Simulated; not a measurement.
# Relaxation of MnSO4

Aim: in MnSO4, a database entry, slightly rescaled, relax the atoms in a fixed cell, then read levels, charges and fields where it ends.

Computed, not measured: unnamed code, DFT, PBE, with U_eff = 4.58 eV on Mn d, collinear spin, plane waves, PAW.

**1. The cell**

The structure is orthorhombic, space group Cmcm (No. 63). The conventional cell has a = 5.217 Å, b = 7.969 Å, c = 6.783 Å, α = 90.00°, β = 90.00°, γ = 90.00°. Around S (site symmetry m2m) lie 4 O at 1.53 to 1.61 Å. O (site symmetry m) has 1 S at 1.53 Å and 1 Mn at 2.03 Å as nearest neighbours. Mn (site symmetry 2/m) has 6 O at 2.03 to 2.15 Å as nearest neighbours. O (site symmetry m) is surrounded by 1 S at 1.61 Å and 2 Mn at 2.15 Å.

The coordinates stand in the input below.

The first density is read from a saved solution for the starting cell.

**2. The walk to rest**

input.yaml

```yaml
crystal:
  lattice:
    - [2.60843537, 3.98471065, 0.0]
    - [2.60843537, -3.98471065, 0.0]
    - [0.0, 0.0, -6.7828234]
  atoms:
    - { symbol: S, position: [0.35, 0.65, 0.75] }
    - { symbol: S, position: [0.65, 0.35, 0.25] }
    - { symbol: O, position: [0.25, 0.75, 0.942] }
    - { symbol: O, position: [0.75, 0.25, 0.442] }
    - { symbol: O, position: [0.75, 0.25, 0.058] }
    - { symbol: O, position: [0.25, 0.75, 0.558] }
    - { symbol: Mn, position: [0.0, 0.0, 0.0], spin: 4.5 }
    - { symbol: Mn, position: [0.0, 0.0, 0.5], spin: -4.5 }
    - { symbol: O, position: [0.719, 0.781, 0.75] }
    - { symbol: O, position: [0.281, 0.219, 0.25] }
    - { symbol: O, position: [0.781, 0.719, 0.25] }
    - { symbol: O, position: [0.219, 0.281, 0.75] }
kpoints:
  mp_grid: { grid: [4, 4, 3], shift: [0, 0, 0] }
magnetization:
  spin_polarized: true
scf:
  occupations: { method: cold, width: 0.0169 }
  lower_state_search: "off"
hamiltonian:
  pseudopotentials: { kind: paw }
  xc: pbe
  hubbard:
    projectors: all-electron-ortho-atomic
    sites: [{ species: Mn, l: d, u_eff: 4.58 }]
basis:
  ecutwfc: 420
  fft_grid_basis: typed
relax:
  max_steps: 80
output:
  forces: true
  stress: true
  eigenvalues: true
  bader: true
  populations: true
  elf: true
  write_potential: true
  volumetric_format: npy
  dos:
    e_range: [-12, 8]
    de: 0.05
    projected: { site_lists: { Mn: [Mn], O: [O], S: [S] } }
  write_density: true
checkpoint:
  read: saved_state
```

Started as:

```bash
$ dft run input.yaml --threads 2 --pin off --max-ram 4096MiB --backend cpu --events-out ev --progress --plain --runs-dir out
```

Output, shortened:

```text
Warning: output.stress: scf.convergence.dr2_threshold = 1e-7 eV (the SCF's general default) is looser than the 1.2e-9 eV advised for a printed stress (1e-10 eV for each atom of the cell: 12). What an SCF threshold leaves in a stress goes as its square root, and in the free energy as the [...]
Warning: checkpoint.read: basis.xc_grid differs: saved 1, current 2 (points along each axis for each point of the dense box; where the key is left out runs that use forces, runs that use the stress, dielectric runs by a finite field, finite-displacement phonons, runs of [...]
Warning: RAYON_NUM_THREADS=2 ignored (pool sized by the plan → 2); use --threads N
S: projections on atomic orbitals take those of the free atom [Ne] 3s2 3p4, of charge +0.00 (hamiltonian.pseudopotentials.projection_atoms); the dataset's partial waves leave at most 1.6e-7 of an orbital's norm unspanned inside its sphere
O: projections on atomic orbitals take those of the free atom [He] 2s2 2p4, of charge +0.00 (hamiltonian.pseudopotentials.projection_atoms); the dataset's partial waves leave at most 1.9e-8 of an orbital's norm unspanned inside its sphere
Mn: projections on atomic orbitals take those of the free atom [Ne] 3s2 3p6 3d5 4s2, of charge +0.00 (hamiltonian.pseudopotentials.projection_atoms); the dataset's partial waves leave at most 9.0e-7 of an orbital's norm unspanned inside its sphere
[...]
Pseudopotentials: kind: paw
Pseudopotential: S, paw, valence charge 6, recommended cutoff 420 eV (normal), S.paw
Pseudopotential: O, paw, valence charge 6, recommended cutoff 420 eV (normal), O.paw
Pseudopotential: Mn, paw, valence charge 15, recommended cutoff 420 eV (normal), Mn.paw
Functional definition: PBE
[...]
Crystal: 12 atoms, lattice volume = 140.999 Å³
Basis set: ecut = 420 eV, 2767 PW (Γ), exchange–correlation on 64×64×96 points (8 copies of the dense FFT grid, shifted against one another)
Bands: 62, of which v1, the nominal top of the filled ones, is band 45 counted from 1 (44 counted from 0)
Symmetry: 4 space group operations
Space group: C2/m (ITA 12), of the structure as read, at distance tolerance 5.2e-5 Å
Magnetic group: BNS 63.463 (UNI 561), of the structure as read, at distance tolerance 5.2e-5 Å
k-points: 17 of 48
[...]
Starting moments: Σ|m| = 9 μB on 2 of 12 sites; this step starts from the density that it was given
[...]
SCF iter   1: F=—  HF=-14135.220598 eV  |F-HF|=—  |Δ(HF+E_count)|=         —  Δρ=7.81e-3 (↑7.81e-3 ↓7.81e-3)  dr2=2.09e-2  dr2_m=4.09e-4  M=0.000 μB ∫|m|=9.739 μB  β_m=1.00  ethr=2.36e-5  ⟨swp⟩=3.2  Hψ=13335  notcnv=0
[...]
spin=Collinear: Resta preconditioning applied to the charge; magnetization (m = ρ↑ − ρ↓) channel mixes plain (no charge-response kernel on spin).
[...]
relax step   1: F+E_penalty+E_count = -14135.61758223 eV  Δ(F+E_penalty+E_count) = +0.000e0 eV  max|allowed force component| = 3.304e0 eV/Å  Δτ_max = 0.0000 Å  (8 SCF iters, accepted)
[...]
relax step   2: F+E_penalty+E_count = -14136.53156246 eV  Δ(F+E_penalty+E_count) = -9.140e-1 eV  max|allowed force component| = 2.155e0 eV/Å  Δτ_max = 0.0529 Å  (5 SCF iters, dr2 threshold 1.00e-4 eV, accepted)
[...]
relax step   3: F+E_penalty+E_count = -14137.01410492 eV  Δ(F+E_penalty+E_count) = -4.825e-1 eV  max|allowed force component| = 7.431e-1 eV/Å  Δτ_max = 0.0741 Å  (6 SCF iters, dr2 threshold 1.00e-4 eV, accepted)
[...]
spin=Collinear: Resta preconditioning applied to the charge; magnetization (m = ρ↑ − ρ↓) channel mixes plain (no charge-response kernel on spin).
[...]
SCF iter   5: F=-14137.012955 eV  HF=-14137.012968 eV  |F-HF|=1.29e-5  |Δ(HF+E_count)|=   1.77e-5  S|Δr|=    0.00e0  Δρ=9.08e-5 (↑9.08e-5 ↓9.08e-5)  dr2=4.02e-5  dr2_m=5.17e-8  M=0.000 μB ∫|m|=9.805 μB  ethr=7.29e-8  ⟨swp⟩=16.4  Hψ=19753  notcnv=0
[...]
```

**3. The output, continued**

Output, continued, shortened:

```text
relax step   4: F+E_penalty+E_count = -14137.01295514 eV  Δ(F+E_penalty+E_count) = +1.150e-3 eV  max|allowed force component| = 1.251e0 eV/Å  Δτ_max = 0.0287 Å  (5 SCF iters, dr2 threshold 6.56e-5 eV, rejected (line search))
[...]
relax step   6: F+E_penalty+E_count = -14137.05335996 eV  Δ(F+E_penalty+E_count) = -3.919e-4 eV  max|allowed force component| = 4.968e-3 eV/Å  Δτ_max = 0.0020 Å  (4 SCF iters, dr2 threshold 3.51e-7 eV, accepted)
[...]
relax step   7: F+E_penalty+E_count = -14137.05336001 eV  Δ(F+E_penalty+E_count) = -4.874e-8 eV  max|allowed force component| = 4.972e-3 eV/Å  Δτ_max = 0.0000 Å  (3 SCF iters, accepted)
SCF converged after 3 iterations
[...]
     3      O      6.8000    -0.0191
     4      O      6.8000     0.0191
     5      O      6.8000    -0.0191
     6     Mn     13.5814     4.7886
     7     Mn     13.5814    -4.7886
     8      O      6.8492    -0.0000
     9      O      6.8492    -0.0000
    10      O      6.8492    -0.0000
    11      O      6.8492    -0.0000
  spilling = 0.013660 (of n_electrons = 90.000000)
--- Bader charges: 12 sites ---
  site symbol  charge [e]  shift [e]    m [muB]
     0      S      3.8969     0.0253     0.0000
     1      S      3.8970     0.0253     0.0000
     2      O     -1.3715     0.0059     0.0413
     3      O     -1.3714     0.0059    -0.0413
     4      O     -1.3715     0.0059     0.0413
     5      O     -1.3714     0.0059    -0.0413
     6     Mn      1.6188     0.0001     4.6838
     7     Mn      1.6188     0.0001    -4.6838
     8      O     -1.3864     0.0068     0.0000
     9      O     -1.3864     0.0068     0.0000
    10      O     -1.3864     0.0068     0.0000
    11      O     -1.3864     0.0068     0.0000
  estimated error of the sums over rays = 3.5e-4 e
```

It took 71 s on 2 threads of Intel Xeon 6975P-C (Granite Rapids), shared host; peak memory 0.73 GiB.

Step by step:

```
step  energy from step 1 (eV/cell)  largest force component (eV/Å)
   1                        0.0000                          3.3044
   2                       -0.9140                          2.1554
   3                       -1.3965                          0.7431
  4x                       -1.3954                          1.2512
   5                       -1.4354                          0.0749
   6                       -1.4358                          0.0050
   7                       -1.4358                          0.0050
```

Step 1 is the start. Step 7 solves the same geometry again. 1 step was tried and not accepted (marked x).

The largest move, 0.12 Å, is shared by several atoms, O3 among them.

**4. Total and projected density of states**

Counts of states in windows (eV from the Fermi level; tetrahedra), total and projected:

```
from    to  total    up  down  Mn d   O s   O p   S p
-6.5  -6.0   5.14  2.57  2.57  0.96  0.10  3.79  0.12
-6.0  -5.5   5.72  2.86  2.86  1.52  0.08  3.83  0.11
-5.5  -5.0   5.78  2.88  2.88  1.95  0.05  3.53  0.07
-5.0  -4.5   2.79  1.39  1.39  0.79  0.01  1.86  0.04
-4.5  -4.0   3.09  1.54  1.54  0.68  0.06  2.27  0.02
-4.0  -3.5   4.82  2.41  2.41  0.40  0.04  4.28  0.01
-3.5  -3.0   4.80  2.40  2.40  0.56  0.03  4.12  0.02
-3.0  -2.5   2.97  1.49  1.49  0.84  0.05  2.02  0.02
-2.5  -2.0   0.33  0.16  0.16  0.09  0.00  0.23  0.00
-2.0  -1.5   0.00  0.00  0.00  0.00  0.00  0.00  0.00
-1.5  -1.0   0.00  0.00  0.00  0.00  0.00  0.00  0.00
-1.0  -0.5   0.00  0.00  0.00  0.00  0.00  0.00  0.00
-0.5   0.0   0.00  0.00  0.00  0.00  0.00  0.00  0.00
 0.0   0.5   0.00  0.00  0.00  0.00  0.00  0.00  0.00
 0.5   1.0   0.00  0.00  0.00  0.00  0.00  0.00  0.00
 1.0   1.5   0.00  0.00  0.00  0.00  0.00  0.00  0.00
 1.5   2.0   0.00  0.00  0.00  0.00  0.00  0.00  0.00
 2.0   2.5   0.00  0.00  0.00  0.00  0.00  0.00  0.00
 2.5   3.0   0.10  0.05  0.05  0.03  0.02  0.00  0.00
 3.0   3.5   5.54  2.77  2.77  4.67  0.14  0.14  0.08
 3.5   4.0   3.59  1.79  1.79  2.79  0.15  0.16  0.16
 4.0   4.5   1.93  0.97  0.97  1.21  0.11  0.16  0.09
 4.5   5.0   1.30  0.65  0.65  0.17  0.12  0.20  0.13
```

On the mesh the valence top lies at -2.35 eV and the conduction bottom at 2.32 eV on this scale.

**5. Who holds the electrons, and the spin**

By element, from the tables in the log (a charge is positive for electrons lost): Löwdin charges also hold the electrons that the projection spills.

```
element  atoms  Bader charge (e)  Bader volume (Å³)  Löwdin charge (e)  Bader moment, size (μB)
      S      2             +3.90                3.9              +2.49                     0.00
      O      8    -1.39 to -1.37       13.9 to 14.2     -0.85 to -0.80             0.00 to 0.04
     Mn      2             +1.62               10.1              +1.42                     4.68
```

Löwdin charges rest on a small set of atomic orbitals that misses 1.4 % of the electrons, so they need not add up to the cell's charge and can differ from Bader's even in sign.

Occupation eigenvalues of the Hubbard shells:

```
atom  shell  spin               eigenvalues
 Mn7      d    up  0.99 0.99 1.00 1.00 1.00
 Mn7      d  down  0.01 0.02 0.02 0.07 0.08
 Mn8      d    up  0.01 0.02 0.02 0.07 0.08
 Mn8      d  down  0.99 0.99 1.00 1.00 1.00
```

The main site moments: Mn7 up, Mn8 down.

**6. Fields in real space**

Maps in the plane spanned by a and b at height 0.750 along c (axes of the input's cell), one cell: a runs left to right (14 points from zero), b bottom to top (14 points), 114° apart. These are the smooth PAW fields, not the true ones near the nuclei.

Valence density. Values in e/Å³, 14 rows by 14 columns:
```
0.09 0.05 0.05 0.06 0.08 0.12 0.13 0.14 0.19 0.38 0.79 0.99 0.60 0.23
0.09 0.05 0.06 0.12 0.22 0.34 0.40 0.42 0.64 1.65 3.96 3.50 1.20 0.29
0.07 0.06 0.12 0.29 0.60 0.83 0.83 1.02 1.79 4.85 7.57 4.89 1.18 0.23
0.05 0.08 0.22 0.60 1.01 0.74 0.80 1.65 2.81 5.55 6.91 2.93 0.56 0.12
0.05 0.12 0.34 0.83 0.74 0.09 0.74 1.56 1.95 2.88 2.19 0.71 0.18 0.05
0.05 0.13 0.40 0.83 0.80 0.74 1.00 0.84 0.69 0.64 0.39 0.15 0.05 0.03
0.05 0.14 0.42 1.02 1.65 1.56 0.84 0.36 0.20 0.14 0.08 0.04 0.02 0.02
0.05 0.19 0.64 1.79 2.81 1.95 0.69 0.20 0.07 0.04 0.02 0.01 0.01 0.02
0.09 0.38 1.65 4.85 5.55 2.88 0.64 0.14 0.04 0.01 0.01 0.01 0.01 0.02
0.17 0.79 3.96 7.57 6.91 2.19 0.39 0.08 0.02 0.01 0.01 0.01 0.01 0.04
0.23 0.99 3.50 4.89 2.93 0.71 0.15 0.04 0.01 0.01 0.01 0.01 0.02 0.06
0.21 0.60 1.20 1.18 0.56 0.18 0.05 0.02 0.01 0.01 0.01 0.02 0.04 0.08
0.14 0.23 0.29 0.23 0.12 0.05 0.03 0.02 0.02 0.02 0.04 0.06 0.08 0.09
0.10 0.09 0.09 0.07 0.05 0.05 0.05 0.05 0.05 0.09 0.17 0.23 0.21 0.14
```

ELF. Ten even steps from '0' (0.00) to '9' (0.86):
```
00000111269983
00001344699995
00014547863894
00144129956982
01351028899960
01442246688610
01479862133100
02689861000000
26965983000000
59936983000001
69989961000001
48998610000000
13542000001100
00000000025641
```

Atoms within 0.2 Å of the plane, in fractions of a and b: S at (0.36, 0.64), O at (0.71, 0.76), O at (0.24, 0.29).

At the density minimum on some short contacts:

```
contact  length (Å)  minimum at (fraction)  density (e/Å³)  ELF
  S1–O3       1.468             none clear               –    –
```

```
fraction  S1–O3
     0.2  0.728
     0.3    1.3
     0.4   1.81
     0.5   2.26
     0.6   2.92
     0.7   4.07
     0.8    5.5
```

(Smooth valence density in e/Å³ at fractions of each contact.)

**7. Results**

| quantity | value |
| --- | --- |
| moves | 4 |
| energy gained | 119.6 meV/atom |
| largest move | 0.12 Å (O) |
| space group (0.01 Å), before / after | Cmcm / Cmcm |
| pressure left in the fixed cell | 6.6 GPa |
| gap (mesh) | 4.67 eV, indirect |
| least direct gap | 4.94 eV |
| Bader charges | S +3.90, O -1.39 to -1.37, Mn +1.62 e |
| net moment | 0.00 μB per cell |
| largest moment | 4.68 μB on Mn (Bader basin) |

In the fixed cell the largest move of an atom is 0.12 Å; the energy fell by 119.6 meV per atom. The fixed cell still holds a mean pressure of 6.6 GPa, so it would expand if let free. The run held to 4 symmetry operations, so a lower structure without them is not ruled out. There is a gap of 4.67 eV, with the least direct gap at 4.94 eV; within 0.7 eV of the edges the states project mainly on O p (68 %) and Mn d (28 %) below and Mn s (37 %), Mn d (26 %) and O s (19 %) above. The moments, up to 4.68 μB on Mn, are compensated: the net moment is 0.00 μB per cell against 9.81 μB of absolute spin density. By Bader's partition S gives up most (+3.90 e) and O takes most (-1.38 e).

Caveats: one start, so the state may not be the lowest; the SCF threshold is loose for a stress.
